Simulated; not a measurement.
# Ni3Sn2S2: band edges up the ladder

Aim: the gap, band edges and levels at named points of Ni3Sn2S2.

Method: DFT PBE, scalar-relativistic, plane waves, PAW.

That is the level of the relaxation; later steps name their own.

**Experimental background.**

“Electron and phonon transport in shandite-structured Ni3Sn2S2”, 2016, arxiv:1609.08085 reports, for a powder of Ni3Sn2S2 at 293 K: lattice constant a 5.46771 ± 0.00007 Å; lattice constant c 13.1922 ± 0.0002 Å.

The results are compared with them further down.

**1. Starting point**

It takes space group R-3m (No. 166, trigonal). Conventional cell: a = 5.431 Å, b = 5.431 Å, c = 13.307 Å, α = 90.00°, β = 90.00°, γ = 120.00°. Ni (site symmetry 2/m) has 2 S at 2.20 Å as nearest neighbours. Around Sn (site symmetry -3m) lie 6 Ni at 2.72 Å and 2 S at 2.89 Å. Sn (site symmetry -3m) has 6 Ni at 2.72 Å as nearest neighbours. S (site symmetry 3m) has 3 Ni at 2.20 Å and 1 Sn at 2.89 Å as nearest neighbours.

As a file:

```
Ni Sn S
1.0
     2.71544    1.56776    4.43583
    -2.71544    1.56776    4.43583
     0.00000   -3.13552    4.43583
Ni Sn S
3 2 2
Direct
  0.00000 0.00000 0.50000
  0.50000 0.00000 0.00000
  0.00000 0.50000 0.00000
  0.50000 0.50000 0.50000
  0.00000 0.00000 0.00000
  0.28300 0.28300 0.28300
  0.71700 0.71700 0.71700
```

**2. A first look at the start**

Contents of input.yaml:

```yaml
crystal:
  lattice:
    - [2.71544258, 1.5677615, 4.43582925]
    - [-2.71544258, 1.5677615, 4.43582925]
    - [0.0, -3.13552301, 4.43582925]
  atoms:
    - { symbol: Ni, position: [0.0, 0.0, 0.5], spin: 2.0 }
    - { symbol: Ni, position: [0.5, 0.0, 0.0], spin: 2.0 }
    - { symbol: Ni, position: [0.0, 0.5, 0.0], spin: 2.0 }
    - { symbol: Sn, position: [0.5, 0.5, 0.5] }
    - { symbol: Sn, position: [0.0, 0.0, 0.0] }
    - { symbol: S, position: [0.283, 0.283, 0.283] }
    - { symbol: S, position: [0.717, 0.717, 0.717] }
basis:
  ecutwfc: 420
kpoints:
  mp_grid: { grid: [6, 6, 6] }
hamiltonian:
  xc: pbe
scf:
  occupations: { method: gaussian, width: 0.1 }
  lower_state_search: "off"
output:
  forces: true
  stress: true
  eigenvalues: true
  populations: true
magnetization:
  spin_polarized: true
```

The run is started by

```sh
dft run input.yaml --threads 2 --pin off --max-ram 5120MiB --backend cpu --events-out ev --progress --plain --runs-dir out
```

Standard output, shortened:

```text
[...]
SCF converged after 13 iterations
Magnetization: -0.0000 μB (47.0000 up, 47.0000 down)
Absolute magnetization: 0.0000 μB (∫|ρ↑−ρ↓|, with the PAW one-centre terms)
Spin contamination: 0.0000 ħ² per cell (⟨S²⟩ above its minimum at these occupations)
[...]
Free energy (F): -31374.312452 eV
[...]
E sigma→0 (E₀):  -31374.304230 eV
Entropy (-TS):   -0.016443 eV (-2.349 meV/atom)
Fermi energy:    13.300388 eV
[...]
--- Forces (eV/Å), atoms counted from 1 ---
  atom   1  Ni    -0.00000000     0.00000000     0.00000000
  atom   2  Ni     0.00000000     0.00000000     0.00000000
  atom   3  Ni    -0.00000000     0.00000000    -0.00000000
  atom   4  Sn     0.00000000     0.00000000     0.00000000
  atom   5  Sn     0.00000000    -0.00000000    -0.00000000
  atom   6  S     -0.00000000     0.00000000    -0.36749753
  atom   7  S     -0.00000000    -0.00000000     0.36749753
[...]
--- Stress (GPa, compression-positive) ---
        2.646413       0.000000      -0.000000
        0.000000       2.646413       0.000000
        0.000000       0.000000       0.595927
  P = ⅓ Tr σ = 1.9629 GPa (19.629 kbar)
--- Band table (eV; the first three rows and the last of 64) ---
[...]
--- Löwdin populations: 7 sites ---
  site symbol       q [e]    m [muB]
     0     Ni     17.5169    -0.0000
     1     Ni     17.5169    -0.0000
     2     Ni     17.5169    -0.0000
     3     Sn     14.0864    -0.0000
     4     Sn     14.0530    -0.0000
     5      S      6.3066    -0.0000
     6      S      6.3066    -0.0000
  spilling = 0.007411 (of n_electrons = 94.000000)
```

Run time: 26 s. Hardware: 2 threads of Intel Xeon at 2.70GHz, shared host; peak memory 0.68 GiB.

Per atom:

```csv
atom,Löwdin electrons
Ni1,17.52
Ni2,17.52
Ni3,17.52
Sn4,14.09
Sn5,14.05
S6,6.31
S7,6.31
```

The Löwdin counts miss 0.70 of the 94 electrons, which the atomic orbitals do not span, so they are no charges.

Read-out: pressure 2.0 GPa, largest force 0.37 eV/Å, gap on this mesh none (metal). The gap decides the next run's mesh: 9×9×9 points.

[end of part 1 of 3]
